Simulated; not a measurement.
## What moves the field gradients of Sr3AlO4F?

Cell of run 1: a computed structure from the Materials Project (it need not be an observed phase), atoms as given.

Space group I4/mcm (No. 140); a = 6.8358, c = 11.2626 Å.

```
site  Wyckoff  site symmetry       x       y       z
 Sr1       8h           m.2m  0.8313  0.3313  0.5000
 Sr5       4a            422  0.0000  0.0000  0.2500
  Al       4b           -42m  0.0000  0.5000  0.2500
   O      16l            ..m  0.8578  0.3578  0.1481
   F       4c          4/m..  0.0000  0.0000  0.5000
```

One atom of each set is listed; the run and its k-mesh use a cell of 18 atoms with edges of 7.42, 7.42, 7.42 Å.

All runs are DFT with the program (plane waves and PAW, scalar-relativistic unless spin–orbit coupling is named, Γ-centred meshes, Fermi–Dirac smearing where given) in this cell.

Run 1: PBE, atoms as given; 420 eV, 4×4×4 k-points, smearing 0.02 eV.
Run 2: r2SCAN, atoms as given; 500 eV, 4×4×4 k-points, smearing 0.02 eV.
Run 3: PBE with spin–orbit coupling, atoms as given; 420 eV, 4×4×4 k-points, smearing 0.02 eV.

```csv
run,Sr1 V_zz (η),Sr5 V_zz (η),O V_zz (η),F V_zz (η)
1,3.06 (0.01),4.78 (0.00),-2.07 (0.02),0.68 (0.00)
2,3.13 (0.00),4.88 (0.00),-2.16 (0.12),0.85 (0.00)
3,?,?,?,?
```

V_zz in 10²¹ V/m²; 4 of the 5 sets of like atoms are followed.

Q: Estimate the row of run 3.

A: Sr1: 3.07 (0.01); Sr5: 4.79 (0.00); O: -2.07 (0.02); F: 0.68 (0.00). It lies nearest to run 1, from whose tensors on these sites it differs by 0.00 at most (largest principal value of the difference). Taken one at a time, the functional (r2SCAN with its higher cutoff) moves the tensors on these sites by up to 0.17 (largest principal value of the change, on F), spin–orbit coupling by 0.00.

Cost: 3 timed runs behind this (inputs of 18 atoms) needed 34 s to 5.4 min of wall time each, on one thread of Arm Neoverse V1. Launch command: `dft run input.yaml --threads 1 --pin off --max-ram 2560MiB --backend cpu --events-out ev --progress --plain --runs-dir out`. The hosts were shared with other jobs. The program was a development build.
